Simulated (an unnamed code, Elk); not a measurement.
## CrAgS₂ (R3m): moments, gap and shell filling against U

```
Cr Ag S
1.0
     1.74870    1.00961    6.82700
    -1.74870    1.00961    6.82700
     0.00000   -2.01922    6.82700
Cr Ag S
1 1 2
Direct
  0.00000 0.00000 0.00000
  0.15600 0.15600 0.15600
  0.27130 0.27130 0.27130
  0.73410 0.73410 0.73410
```

Geometry: a measured structure from COD (the entry's cell lengths or inner coordinates differ somewhat from later room-temperature determinations); nothing is relaxed.

Settings: LDA, 11×11×11 k mesh, Fermi–Dirac smearing of 0.08 eV. PAW means the unnamed code on its default frozen-core files; LAPW is all-electron LAPW in the unnamed code; Elk is version 11.2.3 with local patches, all-electron APW+lo. Site moments are integrated in spheres about the atoms, whose radii differ between the methods. Start moments of the first PAW run (μB): Cr1 3.

U is Dudarev's effective value on Löwdin-orthogonalised free-atom orbitals with fully localised double counting, unless a row says otherwise (a row with U and J takes Liechtenstein's form); the search for lower states is left at its default. Gaps are Kohn–Sham gaps on the k mesh over both spins.

Without U, PAW counts the shell on its file's own orbitals, so that entry can be offset from the others.

```json
{"run": "no U", "largest site moment PAW (μB)": "2.63", "largest site moment LAPW (μB)": "2.87", "gap PAW (eV)": "0.40", "gap LAPW (eV)": "0.40", "Cr d electrons PAW": "4.87", "electrons LAPW": "4.86", "P PAW (GPa)": "-7.1", "P LAPW (GPa)": "-7.1"}
{"run": "U = 1 eV on Cr d", "largest site moment PAW (μB)": "2.72", "largest site moment LAPW (μB)": "2.97", "gap PAW (eV)": "0.63", "gap LAPW (eV)": "0.64", "Cr d electrons PAW": "4.82", "electrons LAPW": "4.82", "P PAW (GPa)": "-6.2", "P LAPW (GPa)": "-6.2"}
{"run": "U = 3 eV on Cr d", "largest site moment PAW (μB)": "2.87", "largest site moment LAPW (μB)": "3.14", "gap PAW (eV)": "0.52", "gap LAPW (eV)": "0.53", "Cr d electrons PAW": "4.76", "electrons LAPW": "4.76", "P PAW (GPa)": "-4.5", "P LAPW (GPa)": "-4.5"}
{"run": "U = 5 eV on Cr d", "largest site moment PAW (μB)": "3.04", "largest site moment LAPW (μB)": "3.32", "gap PAW (eV)": "0.29", "gap LAPW (eV)": "0.30", "Cr d electrons PAW": "4.72", "electrons LAPW": "4.72", "P PAW (GPa)": "-2.6", "P LAPW (GPa)": "-2.6"}
{"run": "U = 3.9, J = 0.9 eV on Cr d", "largest site moment PAW (μB)": "2.72", "largest site moment LAPW (μB)": "–", "gap PAW (eV)": "?", "gap LAPW (eV)": "–", "Cr d electrons PAW": "4.75", "electrons LAPW": "–", "P PAW (GPa)": "?", "P LAPW (GPa)": "–"}
```

Fill in "gap PAW (eV)" for the row "U = 3.9, J = 0.9 eV on Cr d".

0.80.

Give the missing entry: row "U = 3.9, J = 0.9 eV on Cr d", column "P PAW (GPa)".

-4.8.

Give the eigenvalues of the occupation matrix of Cr1 d for «U = 5 eV on Cr d» by LAPW.

Majority spin: 0.57, 0.57, 0.99, 0.99, 0.99. Minority spin: 0.05, 0.06, 0.06, 0.23, 0.23.

Elk, which applies U and J inside its spheres: no U: largest sphere moment 2.63 μB; U = 3.9, J = 0.9 eV on Cr d: largest sphere moment 2.72 μB.

Elk makes no search for lower states. The PAW files were made with PBE; the program remakes their cores once for the run's functional and then keeps them frozen. The magnetic state is the one that this cell and start allow. It needn't be the compound's measured order, which may need a larger cell or be absent.

Wall time of the runs with 4 atoms in the input: unnamed code (9 runs), 43 s to 6.4 min each. They ran on 2 threads of Intel Xeon Platinum 8175M (Skylake/Cascade Lake). The hosts were shared, and the unnamed code was a development build.
